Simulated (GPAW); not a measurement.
Runs of GPAW 26.7.0 on TiO2. Symmetry: P4_2/mnm, No. 136, tetragonal system. Conventional cell: a = 4.600 Å, b = 4.600 Å, c = 2.959 Å, α = 90.00°, β = 90.00°, γ = 90.00°. Around Ti (site symmetry mmm) lie 6 O at 1.95 to 1.98 Å. O (site symmetry m2m) has 3 Ti at 1.95 to 1.98 Å as nearest neighbours. The cell is a database's computed one.

```csv
task,level,potentials or basis,U,cell,band path,band points,optimizer,fmax,max steps,gap on the mesh (eV),pressure (GPa),relaxed volume (Å³/atom),largest force (eV/Å)
band structure,revPBE,"the program's PAW data sets (release 1.2.1) made for this functional, pw",-,as given,"GXMGZRAZ,XR,MA",80,-,-,-,(d),9.2,-,0.06
relaxation of cell and atoms,revPBE+D3,"the program's PAW data sets (release 1.2.1) made for this functional, pw",-,relaxed,-,-,FIRE,0.05 eV/Å,40,1.86,-0.1,10.64,0.02
band structure,r2SCAN+U,"GPAW PAW data sets (gpaw-data 1.2.1), pw",Ti d U = 3.5 eV,as given,"GXMGZRAZ,XR,MA",80,-,-,-,2.84,4.5,-,0.04
band structure,rSCAN,"GPAW PAW data sets (gpaw-data 1.2.1), pw",-,as given,"GXMGZRAZ,XR,MA",60,-,-,-,2.19,-0.8,-,0.04
relaxation of cell and atoms,PBEsol+D4,"PAW data sets generated in the run's folder for this functional, pw",-,relaxed,-,-,LBFGS,0.02 eV/Å,60,1.87,0.0,(a),-
band structure,revTPSS,"GPAW PAW data sets (gpaw-data 1.2.1), pw",-,as given,"GXMGZRAZ,XR,MA",100,-,-,-,2.01,3.0,-,0.05
band structure,vdW-DF,"GPAW PAW data sets (gpaw-data 1.2.1), pw",-,as given,"GXMGZRAZ,XR,MA",60,-,-,-,1.89,-,-,(c)
band structure,MS2,"GPAW PAW data sets (gpaw-data 1.2.1), pw",-,as given,"GXMGZRAZ,XR,MA",60,-,-,-,2.25,1.0,-,0.01
relaxation of cell and atoms,PBEint,"PAW data sets generated in the run's folder for this functional, pw",-,relaxed,-,-,BFGS,0.02 eV/Å,60,1.86,0.0,10.51,0.02
band structure,TASK,"GPAW PAW data sets (gpaw-data 1.2.1), pw",-,as given,"GXMGZRAZ,XR,MA",80,-,-,-,(b),14.6,-,0.05
```

Alike in all rows: no spin polarisation; k mesh 4 × 4 × 6; cutoff (eV) 800; smearing fermi-dirac 0.05 eV.

Question: Fill in the values left out.

Answer: (a) 10.28; (b) 2.57; (c) 0.15; (d) 1.90.

Caveats: the PAW data sets were made with another functional, which shifts forces and pressure a little (some runs); the real-space grid changes only in steps as the cell moves (some runs).

A k mesh can miss the band edges.

Runs at the PBE level aren't shown here.

Time and hardware: 10 timed runs behind this (inputs of 6 atoms) took 2.7 to 9.9 min of wall time each (median 6.5 min), on one thread of Arm Neoverse V1 or Arm Neoverse V2. Among them: revPBE band structure, 2.7 min; PBEsol+D4 cell relaxation, 4.3 min; rSCAN band structure, 6.2 min; PBEint cell relaxation, 6.9 min; r2SCAN+U band structure, 7.8 min; revPBE+D3 cell relaxation, 9.9 min. Each time covers all that its run computed. The hosts were shared with other jobs, which can slow a run.
